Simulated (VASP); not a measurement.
# HfO₂: transport in the constant relaxation-time approximation, by functional and spin-orbit coupling

HfO₂, Fm-3m (no. 225), 3 atoms in the cell.

| Functional | Spin-orbit coupling | Variation | Dense mesh (KPOINTS_ELPH) | Electron mobility at 300 K (cm^2/(V s)) | Hole mobility at 300 K (cm^2/(V s)) | Electrons less holes for that mobility (10^18 cm^-3) | Holes less electrons for that mobility (10^18 cm^-3) | Seebeck coefficient under electron doping at 300 K (uV/K) |
|---|---|---|---|---|---|---|---|---|
| PBE | no | as recommended | 39 × 39 × 39 | 21 | 30 | 1.00 | 1.00 | -576 |
| PBEsol | no | as recommended | 39 × 39 × 39 | 22 | 30 | 1.00 | 1.00 | -564 |
| LDA | no | as recommended | 39 × 39 × 39 | 22 | 30 | 1.00 | 1.00 | -567 |
| r2SCAN | no | as recommended | 39 × 39 × 39 | 21 | 30 | 1.00 | 1.00 | -573 |
| PBE | no | no spin-orbit coupling, the same coarser mesh | 36 × 36 × 36 | 22 | 31 | 1.00 | 1.00 | -574 |
| PBE | no | range of temperatures, another relaxation time | 39 × 39 × 39 | 212 | 297 | 1.00 | 1.00 | -576 |
| PBE | no | linear energy grid | 39 × 39 × 39 | 21 | 30 | 1.00 | 1.00 | -575 |
| PBE | no | band velocities written | 9 × 9 × 9 | 38 | 72 | 1.00 | 1.00 | -538 |
| PBE | no | carriers typed another way | 39 × 39 × 39 | 21 | 30 | 1.00 | 1.00 | -576 |
| PBE | yes | spin-orbit coupling on, coarser mesh | 36 × 36 × 36 | 21 | 31 | 1.00 | 1.00 | -577 |

Limits: Conductivity, mobility and heat conductivity scale with the typed relaxation time, here the same at all temperatures, so the change of scattering with temperature is missing; rows 1, 2, 3, 4, 5, 6, 7, 8, 9: runs without spin-orbit coupling miss its shifts and splittings of the bands, which are large with heavy elements; convergence in the dense mesh isn't shown: a finer one can change the values by tens of percent, and electrons in a sharp valley severalfold.

## Input of the first row

INCAR:
```
SYSTEM = HfO2
ALGO = Normal
EDIFF = 1E-8
EFERMI = MIDGAP
ELPH_FERMI_NEDOS = 2001
ELPH_ISMEAR = -24
ELPH_MODE = TRANSPORT
ELPH_SCATTERING_APPROX = CRTA
ELPH_SELFEN_CARRIER_DEN = -1e19 -1e18 -1e16 1e16 1e18 1e19
ELPH_SELFEN_TEMPS = 200 300 400 600 800
ENCUT = 520
GGA = PE
ISMEAR = 0
KPAR = 4
LASPH = .TRUE.
LCHARG = .FALSE.
LREAL = .FALSE.
LWAVE = .FALSE.
NELM = 100
PREC = Accurate
SIGMA = 0.01
TRANSPORT_NEDOS = 2001
TRANSPORT_RELAXATION_TIME = 1E-14
```

KPOINTS:
```
k-points
0
Gamma
  7 7 7
```

KPOINTS_ELPH:
```
Automatic mesh
0
Gamma
  39 39 39
  0 0 0
```

POSCAR:
```
HfO2
1.0
    0.0000000000      2.5575000000      2.5575000000
    2.5575000000      0.0000000000      2.5575000000
    2.5575000000      2.5575000000      0.0000000000
Hf O
1 2
Direct
    0.0000000000      0.0000000000      0.0000000000
    0.7500000000      0.7500000000      0.7500000000
    0.2500000000      0.2500000000      0.2500000000
```

Commands:
```
cat potpaw_PBE.64/Hf_pv/POTCAR potpaw_PBE.64/O/POTCAR > POTCAR
mpirun -np 4 vasp_std > vasp.out
```

Changes of the last row against the first:
```
+ LSORBIT = True
+ GGA_COMPAT = False
+ MAGMOM = 9*0
- mpirun -np 4 vasp_std > vasp.out
+ mpirun -np 4 vasp_ncl > vasp.out
(KPOINTS_ELPH)
-  39 39 39
+  36 36 36
```

VASP 6.6.1 took 273 s on 4 cores (Intel Xeon Platinum 8259CL @ 2.50GHz (Skylake/Cascade Lake)), a shared host.
